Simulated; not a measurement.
The system is AgAu.

```
CELL_PARAMETERS angstrom
1.45759 0.84154 4.73064
-1.45759 0.84154 4.73064
0.00000 -1.68308 4.73064
ATOMIC_POSITIONS crystal
Au 0.50000 0.50000 0.50000
Ag 0.00000 0.00000 0.00000
```

The cell comes from a database or a generator and needn't be the stable form of this composition.

Base run:

- Program: an electronic-structure code
- Functional: PBEsol
- Potentials or basis: all-electron LAPW, scalar-relativistic
- Cutoff: 242 eV (chosen from the basis error)
- Basis error allowed: 0.001 eV/atom
- k mesh: 8 × 8 × 8
- Occupations: fermi-dirac, width 0.05 eV
- Spin: no spin polarisation

Its results: pressure -4.5 GPa.

Question: The run is repeated on the same cell with these changes: potentials or basis from all-electron LAPW, scalar-relativistic to all-electron LAPW, relativistic spinors; spin from no spin polarisation to spin-orbit coupling, no magnetisation. What comes out?

Answer: Pressure -5.2 GPa.

Caveats: the k mesh is thin for a metal, which can move the energy by tens of meV per atom.

Wall time of the runs with 2 atoms in the input: PBEsol band structure, 45 s; PBEsol band structure with spin-orbit coupling, 6.5 min. They ran on one thread of Intel Xeon at 2.5 GHz (Skylake/Cascade Lake). This isn't a like-for-like benchmark. The hosts were shared, and the program was a development build.
